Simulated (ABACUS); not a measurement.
## InAgSe2 under changes of volume

One of the cells (27.051 Å³/atom); the others are scaled copies at fixed shape and fractional positions:

```
CELL_PARAMETERS angstrom
-3.04500 3.04500 5.83500
3.04500 -3.04500 5.83500
3.04500 3.04500 -5.83500
ATOMIC_POSITIONS crystal
In 0.25000 0.75000 0.50000
In 0.50000 0.50000 0.00000
Ag 0.75000 0.25000 0.50000
Ag 0.00000 0.00000 0.00000
Se 0.12500 0.62500 0.00000
Se 0.87500 0.87500 0.50000
Se 0.62500 0.12500 0.00000
Se 0.37500 0.37500 0.50000
```

```yaml
Program: ABACUS 3.10.1
Functional: PBE
Potentials_or_basis: PseudoDojo NC SR 0.4.1 PBE standard
Cutoff: 1361 eV
Density_cutoff: 5442 eV
Basis: TZDP LCAO (the cutoffs set its grid)
k_mesh: 6 × 6 × 6
Occupations: fermi-dirac, width 0.05 eV
Spin: no spin polarisation
```

```tsv
volume (Å³/atom)	energy over the lowest point (meV/atom)	pressure (GPa)	largest force (eV/Å)
25.428	86.66	8.7	0.083
25.969	60.14	7.0	0.039
26.510	39.18	5.5	0.002
27.051	23.12	4.1	0.041
27.592	11.58	2.8	0.077
28.133	?	?	?
28.674	0.00	0.7	0.144
```

Q: What does the run at 28.133 Å³/atom give?

A: Energy over the lowest point 4.05 meV/atom; pressure 1.7 GPa; largest force 0.112 eV/Å.

Worked out: A Birch-Murnaghan fit of order 3 (a polynomial in V^(-2/3)) to the other rows has its minimum at 29.08 Å³/atom, just outside them, with B0 = V·E''(V) = 47 GPa and B' = 4.7 at fixed shape and positions, which overstates the stiffness. It gives 3.99 meV/atom at 28.133 Å³/atom, against the run's 4.05, and -dE/dV = 1.7 GPa, against 1.7.

Energies are extrapolated to zero smearing.

Caveats: the atomic orbitals were generated for these runs and aren't a published set; the cell's inner coordinates are idealised or old, which leaves forces on the atoms; the basis of atomic orbitals isn't converged, which shifts pressures, moduli and gaps.

Run times: 7 timed runs behind this (PBE equation of state; inputs of 8 atoms) took 52 s to 2.1 min of wall time each (median 59 s), on 4 MPI ranks of Intel Xeon Platinum 8488C (Sapphire Rapids). Launch command: `OMP_NUM_THREADS=1 mpirun -np 4 abacus > log`. The hosts were shared, so the times are rough.
